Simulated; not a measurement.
Crystal: Ba2HN.

```
Ba N H
1.0
     2.01300    1.16221    6.83100
    -2.01300    1.16221    6.83100
     0.00000   -2.32441    6.83100
Ba N H
2 1 1
Direct
  0.75996 0.75996 0.75996
  0.24004 0.24004 0.24004
  0.50000 0.50000 0.50000
  0.00000 0.00000 0.00000
```

- Program: an electronic-structure code
- Task: single point
- Functional: PBE
- Potentials or basis: built-in PAW
- Cutoff: 420 eV (not typed: the program's choice for these potentials)
- k mesh: 8 × 8 × 8
- Occupations: fermi-dirac, width 0.05 eV
- Spin: no spin polarisation

On this cell: pressure 0.2 GPa; largest force 0.069 eV/Å; band gap on the k mesh 1.08 eV, indirect (least direct gap 1.38 eV).

The same run follows on a disturbed copy (atoms moved at random, drawn with an rms of 0.05 Å):

```
Ba N H
1.0
     2.01300    1.16221    6.83100
    -2.01300    1.16221    6.83100
     0.00000   -2.32441    6.83100
Ba N H
2 1 1
Direct
  0.75494 0.76512 0.76396
  0.23575 0.24815 0.23807
  0.49861 0.49463 0.50370
  0.00677 0.00666 0.99319
```

Problem. What changes?

Solution. The energy moves by +1.9 meV/atom; pressure 0.4 GPa; largest force 0.286 eV/Å; band gap on the k mesh 1.07 eV, indirect (least direct gap 1.36 eV).

Forces on the atoms (eV/Å):
```
Ba   0.007  0.014 -0.110
Ba  -0.001 -0.011 -0.078
N   -0.008  0.030  0.285
H    0.002 -0.033 -0.097
```

Stress tensor (GPa, compression positive):
```
 0.25 -0.03 -0.02
-0.03  0.16 -0.05
-0.02 -0.05  0.67
```

Caveats: spin-orbit coupling is left out, which moves the levels of the heavy elements.

A k mesh can miss the band edges.

Of two timed runs behind this (PBE single point; inputs of 4 atoms), the shorter took 3.2 s of wall time and the longer 28 s, on 2 threads of Arm Neoverse V1. Launch command: `dft run input.yaml --threads 2 --pin off --max-ram 5120MiB --backend cpu --events-out ev --progress --plain --runs-dir out`. The hosts were shared with other jobs. The program was a development build.
